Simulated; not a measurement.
# Strain and field gradients in Sr3Ti2O7

Cell: an entry of the Crystallography Open Database (COD), ions relaxed with PBE at fixed cell.

```
CELL_PARAMETERS angstrom
-1.94950 1.94950 10.20000
1.94950 -1.94950 10.20000
1.94950 1.94950 -10.20000
ATOMIC_POSITIONS crystal
Sr 0.50000 0.50000 0.00000
Sr 0.31530 0.31530 0.00000
Sr 0.68470 0.68470 0.00000
Ti 0.09785 0.09785 0.00000
Ti 0.90215 0.90215 0.00000
O 0.00000 0.00000 0.00000
O 0.19418 0.19418 0.00000
O 0.80582 0.80582 0.00000
O 0.59633 0.09633 0.50000
O 0.09633 0.59633 0.50000
O 0.40367 0.90367 0.50000
O 0.90367 0.40367 0.50000
```

Sites (sets of like atoms) are named by element and the number of their first atom in this list.

All values are calculated (DFT, PBE, plane waves and PAW, scalar-relativistic, 420 eV cutoff, Γ-centred 11×11×11 k-points, Fermi–Dirac smearing 0.02 eV), not measured.

The cell is stretched along z (the third Cartesian axis of the run's cell), x and y held, and the ions relax again each time.

4 of the 6 sets of like atoms are followed.

| strain along z (%) | Sr2: V along z (10²¹ V/m²) | Ti: V along z (10²¹ V/m²) | O6: V along z (10²¹ V/m²) | O7: V along z (10²¹ V/m²) |
| --- | --- | --- | --- | --- |
| -3 | -6.66 | -2.40 | 0.72 | -1.53 |
| -2 | -5.99 | -1.54 | 1.00 | -1.21 |
| -1 | -5.31 | -0.72 | 1.28 | -0.89 |
| 0 | -4.60 | 0.05 | 1.55 | -0.59 |
| +1 | ? | ? | ? | ? |
| +2 | -3.13 | 1.46 | 2.05 | 0.01 |
| +3 | -2.37 | 2.09 | 2.27 | 0.29 |

Question: Estimate the row at +1 % from the others.

Answer: Sr2: -3.86; Ti: 0.77; O6: 1.80; O7: -0.28. Worked for Sr2: a straight line through the other 6 rows has a slope of 0.717 × 10²¹ V/m² per per cent of strain and gives -3.84 at +1 %, against -3.86 from the run, so the response is nearly linear here. For 87Sr that is 5.3 MHz of C_Q per per cent. Worked for Ti: a straight line through the other 6 rows has a slope of 0.745 × 10²¹ V/m² per per cent of strain and gives 0.69 at +1 %, against 0.77 from the run; over all rows the step per per cent runs from 0.86 at the compressed end to 0.63 at the stretched end, so the response isn't a straight line. For Ti-47 that is 5.4 MHz of C_Q per per cent.

Without spin–orbit coupling (the program notes it for Sr) the gradients can shift by some per cent, and by up to a factor of two, as the program warns.

Cost: 7 timed runs behind this (inputs of 12 atoms) needed 79 s to 2.1 min of wall time each (median 92 s), on 4 threads of Arm Neoverse V1. Launch command: `dft run input.yaml --threads 4 --pin off --max-ram 8192MiB --backend cpu --events-out ev --progress --plain --runs-dir out`. The hosts were shared, and the program was a development build.
